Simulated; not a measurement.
**Tuning gaps by epitaxial strain**

Plane-wave DFT, PBE, scalar-relativistic PAW potentials, cutoff 420 eV, no spin-orbit coupling; no spin polarisation. Equal strain along a and b of the conventional cell, c and the atoms relaxed; gaps sought over the whole zone.

| crystal | strain: gap (eV) |
| --- | --- |
| GaP (F-43m) | -4.5 %: 1.141; -3.0 %: 1.315; -1.5 %: 1.481; +0.0 %: 1.583; +1.5 %: 1.343; +3.0 %: 1.111; +4.5 %: 0.887 |
| ZnS (F-43m) | -3.0 %: 2.034; -2.0 %: 2.032; -1.0 %: 2.025; +0.0 %: 2.018; +1.0 %: 1.933; +2.0 %: 1.852; +3.0 %: 1.775 |
| AlP (F-43m) | -3.0 %: 1.367; -2.0 %: 1.458; -1.0 %: 1.547; +0.0 %: 1.632; +1.0 %: 1.526; +2.0 %: 1.426; +3.0 %: 1.331 |
| SiC (F-43m) | -3.0 %: 1.067; -2.0 %: 1.172; -1.0 %: 1.273; +0.0 %: 1.373; +1.0 %: 1.214; +2.0 %: 1.063; +3.0 %: 0.920 |

**Question.** What are the slopes on either side of zero strain, and why can they differ?

**Answer.** GaP (F-43m) +68 and -160; ZnS (F-43m) -7 and -85; AlP (F-43m) +85 and -106; SiC (F-43m) +100 and -159 meV per % (over the first step on the compressive side, then on the tensile side; a positive slope means the gap grows as the plane is stretched). The slope drops from the first side to the second in GaP (F-43m), ZnS (F-43m), AlP (F-43m), SiC (F-43m). The gap is the smallest distance between any valence top and conduction valley, so its slope drops where another pair takes over. In GaP (F-43m), ZnS (F-43m), AlP (F-43m), SiC (F-43m) the shear part of the strain lowers the cubic symmetry and splits a degenerate band edge or a set of equal valleys, and whichever member moves into the gap sets it on each side of zero. Relaxations kept the strained cell's symmetry, so distortions at large strain weren't sought, and coherent films seldom hold more than 2 to 3 %. Splitting by shear is how strain cuts scattering and transport mass in Si and Ge channels; masses under strain weren't computed. The slope of one pair of band edges is as a rule more reliable than the Kohn–Sham gap, while the strain at which pairs cross shifts with the functional.

Cost: about 11 core-minutes for the runs cited, on Intel Xeon Platinum 8488C (Sapphire Rapids), Arm Neoverse V1, Intel Xeon Platinum 8559C (Emerald Rapids) and other processors (shared hosts).